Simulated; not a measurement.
## VAs2: competing structures

Method: DFT PBE, scalar-relativistic, plane waves, PAW. All cells share a 420 eV cutoff and Γ-centred k meshes spaced at most about 0.3 Å⁻¹ (about 0.25 or finer for metals, 2π included). Spin is collinear in cells that carry moments; the others ran without spin or lost their moments.

Energies over the elements count from the elements' standard structures at the same level, with no fitted energy shifts.

Temperature and zero-point effects are left out. Only the structures computed here compete, so a lower one can exist. The reference form of As is held partly by dispersion forces, which this level lacks. The magnetic state reached may not be the lowest.

Invented guesses and database cells were relaxed alike, and ends that match in structure, energy and magnetic state were merged. ΔE counts from the first row. Coordination counts As atoms around V (those within 1.25 times the shortest such distance or 1.15 times the sum of covalent radii). The ends were matched against large subsets of the Crystallography Open Database and the Materials Project, so a missing match doesn't prove that a structure is unreported.

| # | reached from | type and space group | atoms | Å³/atom | coordination | ΔE (meV/atom) | gap on mesh (eV) | moments | in databases |
| --- | --- | --- | --- | --- | --- | --- | --- | --- | --- |
| 1 | a Materials Project cell | C2/m (No. 12) | 6 | 16.2 | V 8 | 0 | 0.00 | none | Materials Project |
| 2 | Ga2Cu type (P4/mmm) | P4/mmm (No. 123) | 3 | 17.5 | V 8 | 246 | 0.00 | parallel, 0.4 μB | no match |
| 3 | PbCl2 type (P4_2/mnm) | rutile, P4_2/mnm (No. 136) | 6 | 19.6 | V 6 | 280 | 0.00 | none | no match |
| 4 | Fe2Si type (P4/mmm) | P4/mmm (No. 123) | 6 | 16.0 | V 8 | 368 | 0.00 | none | no match |
| 5 | BaAu2 type (P6/mmm) | P6/mmm (No. 191) | 3 | 16.8 | V 12 | 789 | 0.00 | parallel, 1.1 μB | no match |

The lowest: Space group C2/m (No. 12), monoclinic, a = 9.110 Å, b = 3.284 Å, c = 7.507 Å, β = 119.9°. Around V lie 8 As at 2.54–2.67 Å, 1 V at 2.87 Å and 2 V at 3.28 Å; As on its first site has 5 V at 2.61–2.67 Å and 3 As at 2.89–2.94 Å; around As on its second site lie 1 As at 2.47 Å, 3 V at 2.54–2.59 Å and 2 As at 2.72 Å. Its energy over the elements is −0.40 eV/atom. A negative formation energy is needed for stability but isn't enough: competing phases decide. Materials Project cells can be hypothetical, and an observed structure of this formula, if there is one, may be missing.

```
V As
1.0
     4.55482   -1.64209    0.00000
     4.55482    1.64209    0.00000
    -3.73953    0.00000    6.50899
V As
2 4
Direct
  0.84575 0.84575 0.80592
  0.15425 0.15425 0.19408
  0.59582 0.59582 0.89398
  0.40418 0.40418 0.10602
  0.14745 0.14745 0.53429
  0.85255 0.85255 0.46571
```

The second: Space group P4/mmm (No. 123), tetragonal, a = 3.130 Å, c = 5.361 Å. V has 8 As at 2.62 Å and 4 V at 3.13 Å; As has 1 As at 2.57 Å, 4 V at 2.62 Å, 1 As at 2.79 Å and 4 As at 3.13 Å. Counting As atoms around V, the first and the second both have V 8. The first and the second both hold As–As pairs. Cells relaxed within their symmetry can be saddle points. Some types were kept out of the candidates beforehand, so the set may lack a known form.
